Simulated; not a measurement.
## SnP under changes of volume

One of the cells (22.385 Å³/atom); the others are scaled copies at fixed shape and fractional positions:

```xyz
2
Lattice="-1.9203 1.9203 3.0350 1.9203 -1.9203 3.0350 1.9203 1.9203 -3.0350" Properties=species:S:1:pos:R:3 pbc="T T T"
Sn    0.0000    0.0000    0.0037
P     0.0000    0.0000    3.4684
```

The cell comes from a database or a generator and needn't be the stable form of this composition.

```yaml
Program: an electronic-structure code
Functional: PBE
Potentials_or_basis: all-electron LAPW, scalar-relativistic
Cutoff: 247 eV (chosen from the basis error)
Basis_error_allowed: 0.0005 eV/atom
k_mesh: 10 × 10 × 10
Occupations: fermi-dirac, width 0.05 eV
Spin: no spin polarisation
```

```tsv
volume (Å³/atom)	energy over the lowest point (meV/atom)	pressure (GPa)	largest force (eV/Å)
21.042	35.62	6.9	0.304
21.489	19.25	4.9	0.241
21.937	8.24	3.1	0.182
22.385	1.99	1.5	0.125
22.832	0.00	0.0	0.072
23.280	1.79	-1.2	0.021
23.728	?	?	?
```

Q: What does the run at 23.728 Å³/atom give?

A: Energy over the lowest point 6.96 meV/atom; pressure -2.4 GPa; largest force 0.027 eV/Å.

Worked out: A Birch-Murnaghan fit of order 3 (a polynomial in V^(-2/3)) to the other rows has its minimum at 22.84 Å³/atom with B0 = V·E''(V) = 69 GPa and B' = 5.0 at fixed shape and positions, which overstates the stiffness. It gives 6.94 meV/atom at 23.728 Å³/atom, against the run's 6.96, and -dE/dV = -2.4 GPa, against -2.4.

Energies are extrapolated to zero smearing.

Timing: 7 timed runs behind this (PBE single point; inputs of 2 atoms) took 25 to 34 s of wall time each (median 28 s), on one thread of Intel Xeon Platinum 8488C (Sapphire Rapids). Launch command: `dft run input.yaml --threads 1 --pin off --max-ram 2560MiB --backend cpu --events-out ev --progress --plain --runs-dir out`. The hosts were shared, so the times are rough. The program was a development build.
